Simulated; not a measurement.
# MnPd: one cell under several functionals, part 4 of 4

How much do pressure and electronic structure of MnPd hang on the functional? The cell is held and solved under LDA, PBEsol, PBE. Some runs scale the volume too.

Several functionals; a Materials Project cell.

## 9. PBE, PAW

The input, input.yaml:

```yaml
crystal:
  lattice:
    - [3.0010722093, 0.0, 0.0]
    - [0.0, 3.0010722093, 0.0]
    - [0.0, 0.0, 3.34347711]
  atoms:
    - { symbol: Mn, position: [0.0, 0.0, 0.0], spin: 4.0 }
    - { symbol: Pd, position: [0.5, 0.5, 0.5] }
magnetization:
  spin_polarized: true
kpoints:
  mp_grid: { grid: [14, 14, 12] }
  band_path:
    path:
      - [0.0, 0.0, 0.0]
      - [0.0, 0.5, 0.0]
      - [0.5, 0.5, 0.0]
      - [0.0, 0.0, 0.0]
      - [0.0, 0.0, 0.5]
      - [0.0, 0.5, 0.5]
      - [0.5, 0.5, 0.5]
      - [0.0, 0.0, 0.5]
      - [0.0, 0.5, 0.0]
    npoints: 5
scf:
  occupations: { method: fermi_dirac, width: 0.03 }
hamiltonian:
  xc: pbe
  pseudopotentials: { kind: paw }
output:
  forces: true
  stress: true
  eigenvalues: true
  efg: { contact_densities: true }
```

The log of the run:

```text
Pd: output.efg is read without spin–orbit coupling, which moves field gradients at and beside such atoms by some per cent and up to a factor of two; PAW files take it under magnetization.noncollinear and magnetization.spin_orbit
Engine: dft
Pseudopotentials: kind: paw
Pseudopotential: Mn, paw, valence charge 15, recommended cutoff 420 eV (normal)
Pseudopotential: Pd, paw, valence charge 18, recommended cutoff 420 eV (normal)
Functional definition: PBE
  parameter kappa = 0.804
  parameter beta = 0.06672455060314922
  exchange = pbe_x(kappa = kappa, mu = beta*pi^2/3)
  correlation = pbe_c(beta = beta)
Crystal: 2 atoms, lattice volume = 30.113 Å³
Basis set: ecut = 420 eV, 587 PW (Γ), exchange–correlation on 48×48×48 points (8 copies of the dense FFT grid, shifted against one another)
Bands: 23, of which v1, the nominal top of the filled ones, is band 17 counted from 1 (16 counted from 0)
Symmetry: 16 space group operations
Space group: P4/mmm (ITA 123), of the structure as read, at distance tolerance 3.1e-5 Å
Magnetic group: BNS 123.339 (UNI 999), of the structure as read, at distance tolerance 3.1e-5 Å
k-points: 252 of 2352
Non-local potential: Mn, projectors of the file, l = 0: 3, l = 1: 2, l = 2: 3, l = 3: 1
Non-local potential: Pd, projectors of the file, l = 0: 2, l = 1: 2, l = 2: 2, l = 3: 1
PAW form: soft (Blöchl's): semilocal exchange-correlation on the pseudo side does not see the compensation charge
PAW one-centre angular grid: Mn, 590 points (default); XC on 64 Gauss nodes
PAW one-centre angular grid: Pd, 590 points (default); XC on 64 Gauss nodes
Initial density: superposition of atomic densities (chi_scale 0.1, normalization cell)
Starting moments: Σ|m| = 4 μB on 1 of 2 sites
Initial wavefunctions: pseudopotential atomic-orbital guess
Functional: x = pbe(κ = 0.804, μ = 0.2195149727645171), c = pbe(β = 0.06672455060314922)
SCF iter   1: F=—  HF=-10873.813707 eV  |F-HF|=—  |Δ(HF+E_count)|=         —  Δρ=1.33e-1 (↑8.70e-2 ↓1.33e-1)  dr2=2.06e1  dr2_m=1.88e-1  M=4.183 μB ∫|m|=4.207 μB  β_m=0.30  ethr=3.10e-3  ⟨swp⟩=5.2  Hψ=44079  notcnv=0
Mixer restart at iter 1: flushing history
preconditioner: auto → none  [metal: Δε(μ)=0.002 eV  Ē_g=8.121 eV  σ=0.030 eV  W_gap=0.01  n_scr=6 (ndim 8)  ℏωp=27.9 eV  f_vac=0.000  D(μ)=1.92/eV (n_scr^D=18)  sad-step TF]
SCF iter   2: F=—  HF=-10872.281395 eV  |F-HF|=—  |Δ(HF+E_count)|=    1.53e0  Δρ=5.26e-2 (↑2.89e-2 ↓5.26e-2)  dr2=2.40e0  dr2_m=1.32e-1  M=4.420 μB ∫|m|=4.457 μB  β_m=0.37  ethr=3.10e-3  ⟨swp⟩=2.9  Hψ=26041  notcnv=0  defer=567
SCF iter   3: F=—  HF=-10872.019318 eV  |F-HF|=—  |Δ(HF+E_count)|=   2.62e-1  Δρ=2.14e-2 (↑2.14e-2 ↓1.55e-2)  dr2=1.08e-1  dr2_m=5.54e-2  M=4.426 μB ∫|m|=4.481 μB  β_m=0.51  ethr=3.10e-3  ⟨swp⟩=2.3  Hψ=19997  notcnv=0  defer=626
SCF iter   4: F=—  HF=-10872.029812 eV  |F-HF|=—  |Δ(HF+E_count)|=         —  Δρ=9.96e-3 (↑8.53e-3 ↓9.96e-3)  dr2=6.48e-2  dr2_m=2.92e-3  M=4.420 μB ∫|m|=4.486 μB  β_m=0.51  ethr=3.27e-4  ⟨swp⟩=2.7  Hψ=23900  notcnv=0  defer=625
Mixer restart at iter 4: flushing history
SCF iter   5: F=—  HF=-10872.033878 eV  |F-HF|=—  |Δ(HF+E_count)|=   4.07e-3  Δρ=1.33e-2 (↑1.33e-2 ↓2.76e-3)  dr2=5.37e-2  dr2_m=1.05e-2  M=4.434 μB ∫|m|=4.509 μB  β_m=0.41  ethr=1.96e-4  ⟨swp⟩=2.9  Hψ=25763  notcnv=0  defer=627
SCF iter   6: F=—  HF=-10872.019194 eV  |F-HF|=—  |Δ(HF+E_count)|=   1.47e-2  Δρ=3.31e-3 (↑2.92e-3 ↓3.31e-3)  dr2=2.40e-3  dr2_m=1.94e-3  M=4.426 μB ∫|m|=4.500 μB  β_m=0.56  ethr=1.63e-4  ⟨swp⟩=3.1  Hψ=20232  notcnv=0  defer=627
SCF iter   7: F=—  HF=-10872.023538 eV  |F-HF|=—  |Δ(HF+E_count)|=   4.34e-3  Δρ=1.58e-3 (↑1.58e-3 ↓1.52e-3)  dr2=4.48e-4  dr2_m=5.65e-4  M=4.427 μB ∫|m|=4.504 μB  β_m=0.63  ethr=7.27e-6  ⟨swp⟩=2.0  Hψ=22354  notcnv=0  defer=625
SCF iter   8: F=—  HF=-10872.024347 eV  |F-HF|=—  |Δ(HF+E_count)|=   8.10e-4  Δρ=5.35e-4 (↑5.35e-4 ↓3.83e-4)  dr2=5.43e-5  dr2_m=4.66e-5  M=4.426 μB ∫|m|=4.506 μB  β_m=0.69  ethr=1.36e-6  ⟨swp⟩=2.3  Hψ=17335  notcnv=0  defer=625
SCF iter   9: F=—  HF=-10872.024432 eV  |F-HF|=—  |Δ(HF+E_count)|=   8.47e-5  Δρ=1.17e-4 (↑1.17e-4 ↓8.78e-5)  dr2=2.39e-6  dr2_m=2.37e-6  M=4.426 μB ∫|m|=4.507 μB  β_m=0.83  ethr=1.65e-7  ⟨swp⟩=2.3  Hψ=17304  notcnv=0  defer=625
SCF iter  10: F=—  HF=-10872.024435 eV  |F-HF|=—  |Δ(HF+E_count)|=   3.21e-6  Δρ=1.50e-5 (↑1.50e-5 ↓5.83e-6)  dr2=1.23e-7  dr2_m=1.17e-8  M=4.426 μB ∫|m|=4.507 μB  β_m=0.82  ethr=7.23e-9  ⟨swp⟩=2.1  Hψ=18442  notcnv=0  defer=625
SCF iter  11: F=—  HF=-10872.024435 eV  |F-HF|=—  |Δ(HF+E_count)|=   5.88e-9  Δρ=1.82e-6 (↑1.23e-6 ↓1.82e-6)  dr2=2.40e-9  dr2_m=1.70e-10  M=4.426 μB ∫|m|=4.507 μB  β_m=0.79  ethr=3.72e-10  ⟨swp⟩=2.0  Hψ=14177  notcnv=0  defer=625
SCF iter  12: F=-10872.024435 eV  HF=-10872.024435 eV  |F-HF|=5.64e-11  |Δ(HF+E_count)|=  3.69e-10  Δρ=4.81e-7 (↑4.63e-7 ↓4.81e-7)  dr2=1.78e-10  dr2_m=2.94e-11  M=4.426 μB ∫|m|=4.507 μB  ethr=7.26e-12  ⟨swp⟩=5.0  Hψ=40289  notcnv=0
SCF 1 converged in 12 iterations: F = -10872.024435 eV  dr2 = 1.78e-10
the search or the solves at the SCF's close seem to have found levels that the self-consistency loop had missed (the run counts 1). By its estimate they hold under 1e-12 electrons; where the run keeps them, the occupations were computed again with them
NSCF: frozen V_eff on 41 k-points
SCF converged after 12 iterations
Magnetization: 4.4259 μB (18.7129 up, 14.2871 down)
Absolute magnetization: 4.5071 μB (∫|ρ↑−ρ↓|, with the PAW one-centre terms)
Spin contamination: 0.0842 ħ² per cell (⟨S²⟩ above its minimum at these occupations)
Per-site moments (μB) at R_I (Å): [(3.936754214239899, 1.1143553701229567), (0.36286707669572704, 1.1143553701229567)]
Free energy (F): -10872.024435 eV
Harris-Foulkes:  -10872.024435 eV  (|F-HF|=5.64e-11)
Internal energy: -10872.022176 eV  (E = F + TS)
E sigma→0 (E₀):  -10872.023306 eV
Entropy (-TS):   -0.002259 eV (-1.129 meV/atom)
Fermi energy:    17.288071 eV
--- Per-component energies (eV) ---
  E_band       = -400.560156
  E_kinetic    = 813.895120
  E_local      = -3728.733835  (includes V_loc(G=0)·N_el)
  E_nonlocal   = 465.106777
  E_hartree    = 1519.273184
  E_xc         = -281.005062
  E_vxc        = -355.273780  (∫ρ·V_xc dr)
  E_paw        = -5054.316408  (= ΣΔE_a)
  E_vpaw       = -634.100663  (= ΣTr[D̂ρ^β])
  E_aug_tail   = 0.000235  (compensation charges beyond the density's cutoff)
  E_ewald      = -4606.242185
  E_smearing   = -0.002259  (= −TS)
  E_closure    = -0.000000  (closes the sum)
  Σ components = -10872.024435   (vs F -10872.024435, Δ=0.00e0)
--- Forces (eV/Å), atoms counted from 1 ---
  atom   1  Mn    -0.00000000     0.00000000     0.00000000
  atom   2  Pd     0.00000000    -0.00000000    -0.00000000
  max |Σ_I F_I| component: 6.69e-29 eV/Å
--- Stress (GPa, compression-positive) ---
        1.094078      -0.000000      -0.000000
       -0.000000       1.094078      -0.000000
       -0.000000      -0.000000       1.091018
  P = ⅓ Tr σ = 1.0931 GPa (10.931 kbar)
--- PAW observables at the nuclei: V_zz in 10²¹ V/m², potentials from the cell's mean, atoms counted from 1 ---
  atom   1  Mn V_zz =    -0.660530   η = 0.0000   by run symmetry: allowed
            electrostatic potential = -3036.773259 V   contact ρ = 87793.945203 e/Å³   contact ρ_s (e/Å³): all electrons -2.667665, valence +5.562239
  atom   2  Pd V_zz =    +1.090007   η = 0.0000   by run symmetry: allowed
            electrostatic potential = -7251.796704 V   contact ρ = 865665.593397 e/Å³   contact ρ_s (e/Å³): all electrons -6.759436, valence -5.816822
--- Band table (eV; the first three rows and the last of 504) ---
  k-point 0 ↑: bands = ["-67.6271", "-64.0081", "-33.3632", "-33.3312", "-33.3312", "-32.7126", "-32.7126", "-32.7057", "9.2391", "11.8253", "11.9060", "13.8643", "13.8643", "14.4072", "15.0643", "15.6555", "16.3113", "16.4828", "16.4828", "22.7422", "26.0191", "26.0191", "29.6896"]
  k-point 1 ↑: bands = ["-67.6270", "-64.0080", "-33.3630", "-33.3301", "-33.3301", "-32.7136", "-32.7136", "-32.7086", "9.3475", "11.8748", "11.9499", "13.8799", "13.8799", "14.4366", "15.0068", "15.6496", "16.2761", "16.3883", "16.3883", "22.1405", "26.2368", "26.2368", "30.3526"]
  k-point 2 ↑: bands = ["-67.6267", "-64.0080", "-33.3624", "-33.3270", "-33.3270", "-32.7164", "-32.7164", "-32.7164", "9.6661", "12.0117", "12.0787", "13.9286", "13.9286", "14.5232", "14.8407", "15.6316", "16.1347", "16.1347", "16.1737", "20.8014", "26.8581", "26.8581", "31.6885"]
  k-point 251 ↓: bands = ["-67.2891", "-59.7122", "-33.0604", "-33.0604", "-33.0205", "-28.5770", "-28.5770", "-28.5308", "12.8363", "13.1356", "13.1356", "15.7930", "16.2197", "16.2912", "16.5562", "16.5562", "19.6298", "19.9609", "25.3348", "25.3348", "25.4573", "25.4573", "25.6374"]
```

Wall time 31 s (1 thread, shared host).

In short: pressure 1.09 GPa; no gap; spin moments Mn1 3.94, Pd2 0.36 μB; Vzz Mn1 -0.66 (η = 0.00), Pd2 1.09 (η = 0.00) (10²¹ V/m²).

## 10. Comparison

| run | pressure (GPa) | moment Mn1 (μB) | moment Pd2 (μB) | Vzz Mn1 (10²¹ V/m²) | Vzz Pd2 (10²¹ V/m²) | SCF cycles, all passes |
| --- | --- | --- | --- | --- | --- | --- |
| LDA, LAPW | -11.72 | 3.94 | 0.38 | – | – | 14 |
| LDA, PAW | -11.70 | 3.86 | 0.37 | -0.58 | 1.16 | 12 |
| PBEsol, LAPW | -6.07 | 4.00 | 0.36 | – | – | 13 |
| PBEsol, PAW | -6.05 | 3.92 | 0.36 | -0.65 | 1.09 | 11 |
| PBEsol, LAPW, volume × 1.04 | -10.54 | 4.05 | 0.34 | – | – | 14 |
| PBEsol, PAW, volume × 1.04 | -10.52 | 3.98 | 0.34 | -0.64 | 1.01 | 12 |
| PBE, LAPW | 1.05 | 4.01 | 0.36 | – | – | 13 |
| PBE, PAW | 1.09 | 3.94 | 0.36 | -0.66 | 1.09 | 12 |

## 11. What came out

What follows sums up all 4 parts.

```
                             quantity       value
                 pressure, LDA (LAPW)  -11.72 GPa
              pressure, PBEsol (LAPW)   -6.07 GPa
                 pressure, PBE (LAPW)    1.05 GPa
pressure, PBEsol, LAPW, volume × 1.04  -10.54 GPa
```

In words: At the same cell the pressure rises in the order LDA (-11.7 GPa) < PBEsol (-6.1 GPa) < PBE (1.1 GPa) (LAPW): the lower it is, the smaller the cell that the functional wants. Over the pairs set side by side here (LDA, PBEsol, PBEsol, PBE), PAW stays within 0.04 GPa of LAPW. Other magnetic orders may lie lower; this is the state that the run reached.
